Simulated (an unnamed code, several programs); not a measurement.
A 5-atom cell of RbCdF3 (Pm-3m) from a materials database, relaxed with PBE in the unnamed code (plane waves, PAW): the symmetry is Pm-3m (No. 221, cubic); conventional cell a = 4.493 Å, 18.14 Å³ an atom. Rb has 12 F at 3.18 Å; Cd has 6 F at 2.25 Å; F has 2 Cd at 2.25 Å and 4 Rb at 3.18 Å. The cell was then scaled with its shape and fractional coordinates held. No spin polarisation and no zero-point or thermal motion.

```csv
V (Å³/atom),E (meV/atom)
17.050,12.73
18.139,0.00
18.683,2.49
19.227,9.64
```

Task: Pass a cubic E = c₀ + c₁u + c₂u² + c₃u³, with u = V − 18.275 Å³, through these points.

Result: c₀ = 0.13, c₁ = +2.241, c₂ = 9.047, c₃ = -0.9591 (meV and Å³).

Task: Where is the minimum, and what bulk modulus follows?

Result: dE/du = 0 at u = -0.121, so V₀ = 18.15 Å³. B = V₀ d²E/dV² = 18.15 × (2c₂ + 6c₃u) = 18.15 × 18.794 = 341 meV/Å³, and 1 meV/Å³ is 0.16022 GPa: 55 GPa. A third-order Birch-Murnaghan fit to all five points gives 18.15 Å³ and 54 GPa.

Task: Predict the energy and the pressure at the withheld volume, 17.595 Å³.

Result: With u = -0.680: E ≈ 3.09 meV and P = −dE/dV ≈ +1.83 GPa. The run gives 3.09 meV and, from its stress, +1.81 GPa.

Run times: 5 of the runs behind this (PBE single point; inputs of 5 atoms) took 2.6 to 2.8 s of wall time each (median 2.7 s), on 2 threads of Arm Neoverse N1. Launch command: `dft run input.yaml --threads 2 --pin off --max-ram 3686MiB --backend cpu --events-out ev --progress --plain --runs-dir out`. The hosts were shared, and the unnamed code was a development build.
